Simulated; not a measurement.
**What DFT gives for Sr2RuO4**

```xyz
7
Lattice="0.0000 3.8641 0.0000 3.8641 0.0000 0.0000 1.9320 1.9320 -6.3365" Properties=species:S:1:pos:R:3 pbc="T T T"
O     1.9320    0.0000    0.0000
O     0.0000    1.9320    0.0000
Sr    1.9320    1.9320   -1.8528
Sr    3.8641    3.8641   -4.4837
Ru    0.0000    0.0000    0.0000
O     1.9320    1.9320   -4.2772
O     3.8641    3.8641   -2.0594
```

Level: PBE, no spin polarisation; 420 eV; 9×9×9 Γ-centred mesh; fermi-dirac occupations (width 0.1 eV); the program, fixed geometry.

**Question.** Metal or insulator?

**Answer.** It is a metal, with about 3.7 states/eV a cell as the mean within 0.25 eV of the Fermi level, mostly Ru d (59 %) and O p (36 %).

**Question.** How is the charge shared?

**Answer.** Bader charges in e: Sr +1.55, Ru +1.69, O -1.30 to -1.10. In the mean Ru gives up most and O takes most.

**Question.** Describe some of the short contacts.

**Answer.** O–Ru at 1.93 Å: least valence density 0.88 e/Å³ and ELF 0.21 there. Sr–O at 2.42 Å: least valence density 0.29 e/Å³ and ELF 0.10 there. Both are smooth PAW fields, read partly inside the augmentation spheres.

**Question.** Is the cell too large or too small?

**Answer.** The pressure is 3.8 GPa (compression positive), so with the atoms held at these fractions the cell would first expand. The principal stresses 3.3, 3.3, 4.8 GPa differ, so its shape would change too.

Origin: a database entry at a rescaled volume. 

Cost: the run behind this (7 atoms in its input) took 65 s of wall time on one thread (processor not recorded). The program was a development build.
